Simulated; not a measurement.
The system is NaFeO2.

```
Fe Na O
1.0
     1.50900    0.87122    5.33705
    -1.50900    0.87122    5.33705
     0.00000   -1.74245    5.33705
Fe Na O
1 1 2
Direct
  0.50000 0.50000 0.50000
  0.00000 0.00000 0.00000
  0.23486 0.23486 0.23486
  0.76514 0.76514 0.76514
```

The cell is a database's computed one.

A run of the program on this cell left the log below. Logs are shortened: lines on timing, memory, paths and dates and some standing lists are left out, and cuts for length are marked.

```text
Warning: RAYON_NUM_THREADS=2 ignored (pool sized by the plan → 2); use --threads N
basis.fft_grid_basis auto: the FFT boxes are laid along the combinations [[1, 0, -1], [0, 1, -1], [0, 0, 1]] of the cell's own vectors, 3.018, 3.018 and 5.614 Å long. The dense box has 24×24×40 points. Along the cell's own vectors, as sized, it would have 40×40×40, 2.78 times as many. Of the 12 symmetry operations that the crystal satisfies within crystal.symmetry.tolerance (time reversal apart; of a slab, those that keep its plane) the dense box along the cell's own vectors carries 12, and the one as laid loses 8 of those. basis.fft_grid_basis: typed keeps the cell's own vectors: state it where this run's energies or levels are differenced outside the engine with another run's, or held beside a run that keeps those vectors.
Engine: dft, aarch64-unknown-linux-gnu
Pseudopotentials: kind: paw
Pseudopotential: Fe, paw, valence charge 16, recommended cutoff 420 eV (normal), Fe.paw
Pseudopotential: Na, paw, valence charge 9, recommended cutoff 420 eV (normal), Na.paw
Pseudopotential: O, paw, valence charge 6, recommended cutoff 420 eV (normal), O.paw
Functional definition: PBE
  parameter kappa = 0.804
  parameter beta = 0.06672455060314922
  exchange = pbe_x(kappa = kappa, mu = beta*pi^2/3)
  correlation = pbe_c(beta = beta)
Crystal: 4 atoms, lattice volume = 42.099 Å³
Basis set: ecut = 420 eV, 809 PW (Γ), FFT grids on a1−a3, a2−a3, a3, exchange–correlation on 48×48×80 points (8 copies of the dense FFT grid, shifted against one another)
Bands: 24, of which v1, the nominal top of the filled ones, is band 19 counted from 1 (18 counted from 0)
Symmetry: 12 space group operations
Space group: R-3m (ITA 166), of the structure as read, at distance tolerance 3.5e-5 Å
Magnetic group: BNS 166.97 (UNI 1327), of the structure as read, at distance tolerance 3.5e-5 Å
k-points: 116 of 1000
Non-local potential: Fe, projectors of the file, l = 0: 3, l = 1: 2, l = 2: 3, l = 3: 1
Non-local potential: Na, projectors of the file, l = 0: 3, l = 1: 2, l = 2: 1
Non-local potential: O, projectors of the file, l = 0: 2, l = 1: 2, l = 2: 1
PAW form: soft (Blöchl's): semilocal exchange-correlation on the pseudo side does not see the compensation charge
PAW one-centre angular grid: Fe, 590 points (default); XC on 64 Gauss nodes
PAW one-centre angular grid: Na, 110 points (default); XC on 64 Gauss nodes
PAW one-centre angular grid: O, 110 points (default); XC on 64 Gauss nodes
[... 26 lines left out ...]
SCF converged after 15 iterations
Magnetization: 4.8545 μB (20.9273 up, 16.0727 down)
Absolute magnetization: 4.8599 μB (∫|ρ↑−ρ↓|, with the PAW one-centre terms)
Spin contamination: 0.0105 ħ² per cell (⟨S²⟩ above its minimum at these occupations)
Per-site moments (μB) at R_I (Å): [(3.760657155738056, 0.848217481533292), (0.00935384461037175, 0.969327456083251), (0.3561082875599602, 0.8482174815332924), (0.35610828755996066, 0.848217481533292)]
Free energy (F): -7102.201491 eV
Harris-Foulkes:  -7102.201491 eV  (|F-HF|=6.01e-9)
Internal energy: -7102.187081 eV  (E = F + TS)
E sigma→0 (E₀):  -7102.194286 eV
Entropy (-TS):   -0.014410 eV (-3.603 meV/atom)
Fermi energy:    9.603873 eV
--- Per-component energies (eV) ---
  E_band       = -517.255185
  E_kinetic    = 808.762161
  E_local      = -4496.411707  (includes V_loc(G=0)·N_el)
  E_nonlocal   = 438.417058
  E_hartree    = 1764.306782
  E_xc         = -302.446477
  E_vxc        = -387.513865  (∫ρ·V_xc dr)
  E_paw        = -1946.321880  (= ΣΔE_a)
  E_vpaw       = -409.125498  (= ΣTr[D̂ρ^β])
  E_aug_tail   = 0.005456  (compensation charges beyond the density's cutoff)
  E_ewald      = -3368.498473
  E_smearing   = -0.014410  (= −TS)
  E_closure    = -0.000000  (closes the sum)
  Σ components = -7102.201491   (vs F -7102.201491, Δ=0.00e0)
--- Forces (eV/Å), atoms counted from 1 ---
  atom   1  Fe     0.00000000     0.00000000     0.00000000
  atom   2  Na     0.00000000     0.00000000     0.00000000
  atom   3  O      0.00000000    -0.00000000     0.16611008
  atom   4  O      0.00000000     0.00000000    -0.16611008
  max |Σ_I F_I| component: 2.78e-17 eV/Å
--- Stress (GPa, compression-positive) ---
        5.173597       0.000000       0.000000
        0.000000       5.173597      -0.000000
        0.000000      -0.000000       5.442203
  P = ⅓ Tr σ = 5.2631 GPa (52.631 kbar)
--- Band table (eV; the first three rows and the last of 232) ---
  k-point 0 ↑: bands = ["-81.1192", "-47.1013", "-47.0933", "-47.0933", "-41.0335", "-13.0332", "-12.8803", "-12.8803", "-9.5359", "-8.1536", "2.8503", "3.7399", "3.7399", "5.5833", "5.5833", "6.7855", "7.3215", "7.5164", "7.5164", "9.6242", "9.6242", "12.6389", "16.4274", "18.6619"]
  k-point 1 ↑: bands = ["-81.1189", "-47.1007", "-47.0974", "-47.0943", "-41.0314", "-13.0224", "-12.9079", "-12.8851", "-9.4375", "-8.1593", "2.9907", "3.6872", "3.8038", "5.4289", "5.4906", "6.6092", "7.3204", "7.4269", "7.5386", "9.3309", "9.5722", "13.1483", "16.8579", "18.7468"]
  k-point 2 ↑: bands = ["-81.1179", "-47.1083", "-47.0991", "-47.0969", "-41.0257", "-12.9956", "-12.9761", "-12.8976", "-9.1753", "-8.1716", "3.3179", "3.6474", "3.9566", "4.8386", "5.3291", "6.2947", "7.1816", "7.4269", "7.4909", "8.7778", "9.4840", "14.3200", "17.7530", "19.0189"]
  k-point 115 ↓: bands = ["-76.4063", "-42.5211", "-42.4794", "-42.4794", "-41.0250", "-13.0296", "-12.8720", "-12.8720", "-8.7152", "-7.7976", "4.6778", "5.7677", "5.7677", "6.6296", "8.0597", "8.0597", "9.7381", "9.7381", "10.4166", "12.2652", "12.2652", "15.3338", "15.5955", "18.8887"]
```

**Question.** Write the input and the command behind it.

**Answer.** Single point with PBE, collinear spin, ferromagnetic start. The files as run (others can give the same):

input.yaml
```yaml
crystal:
  lattice:
    - [1.5090029946, 0.8712232851, 5.337054717]
    - [-1.5090029946, 0.8712232851, 5.337054717]
    - [0.0, -1.7424465703, 5.337054717]
  atoms:
    - { symbol: Fe, position: [0.5, 0.5, 0.5], spin: 3.0 }
    - { symbol: Na, position: [0.0, 0.0, 0.0] }
    - { symbol: O, position: [0.23486116, 0.23486116, 0.23486116] }
    - { symbol: O, position: [0.76513884, 0.76513884, 0.76513884] }
hamiltonian:
  xc: pbe
  pseudopotentials: { kind: paw }
magnetization:
  spin_polarized: true
kpoints:
  mp_grid: { grid: [10, 10, 10] }
scf:
  occupations: { method: fermi_dirac, width: 0.05 }
output:
  forces: true
  stress: true
  eigenvalues: true
```

Potentials or basis: built-in PAW.
Command:
```console
$ dft run input.yaml --threads 2 --pin off --max-ram 5120MiB --backend cpu --events-out ev --progress --plain --runs-dir out
```

Caveat: the pressure holds a Pulay correction of +0.6 GPa for the finite cutoff; a cell with one magnetic atom can't hold antiferromagnetic order, which such compounds often take; semilocal functionals often make such compounds metallic where correlation or magnetic order opens a gap, which also shifts bond lengths.
